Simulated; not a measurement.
## CsAu: levels and charges under dearer methods

A database entry relaxed whole under r2SCAN at zero pressure (Pm-3m, No. 221):

```
Cs Au
1.0
     4.27419    0.00000    0.00000
     0.00000    4.27419    0.00000
     0.00000    0.00000    4.27419
Cs Au
1 1
Direct
  0.50000 0.50000 0.50000
  0.00000 0.00000 0.00000
```

Its volume is 39.04 Å³ an atom, +1.1 % against the entry's 38.60, a measured cell (1993, 293 K).

Single points on this cell with plane-wave PAW DFT (r2SCAN 500 eV, hybrids 420 eV; fermi-dirac occupations of width 0.020 eV; no moments): r2SCAN on a 8×8×8 Γ-centred mesh; r2SCAN with spin-orbit coupling on a 8×8×8 Γ-centred mesh; HSE06 on a 6×6×6 Γ-centred mesh; PBE0 on a 6×6×6 Γ-centred mesh.

Problem. What does each level give for gap and charges?

Solution. The runs give:

```json
{"level": "r2SCAN", "gap (eV), or kind": "1.32", "pressure (GPa)": "0.0", "Bader charge of Cs (e)": "+0.77", "Bader charge of Au (e)": "-0.77"}
{"level": "r2SCAN with spin-orbit coupling", "gap (eV), or kind": "1.29", "pressure (GPa)": "-0.1", "Bader charge of Cs (e)": "+0.77", "Bader charge of Au (e)": "-0.77"}
{"level": "HSE06", "gap (eV), or kind": "1.18", "pressure (GPa)": "0.9", "Bader charge of Cs (e)": "+0.76", "Bader charge of Au (e)": "-0.76"}
{"level": "PBE0", "gap (eV), or kind": "1.74", "pressure (GPa)": "0.8", "Bader charge of Cs (e)": "+0.76", "Bader charge of Au (e)": "-0.76"}
```

Under r2SCAN the gap is 1.32 eV, over mesh and band path. HSE06 moves it by -0.14 eV and PBE0 by +0.42 eV; PBE0 keeps its exact exchange at long range, which widens the gap over HSE06's by 0.56 eV on their common mesh. Spin-orbit coupling moves the r2SCAN gap by -0.03 eV.

Caveats: the relaxation kept the start's symmetry; HSE06 is read on its mesh and at the zone's corners, PBE0 on its mesh alone; hybrid pressures are good to a few tenths of a GPa; pressure is positive in compression.

Run times: 5 timed runs behind this (inputs of 2 atoms) took 7.1 s to 2.3 min of wall time each (median 33 s), on 2 threads of Intel Xeon Platinum 8488C (Sapphire Rapids). Launch command: `dft run input.yaml --threads 2 --pin off --max-ram 5632MiB --backend cpu --events-out ev --progress --plain --runs-dir out`. The hosts were shared, and the program was a development build.
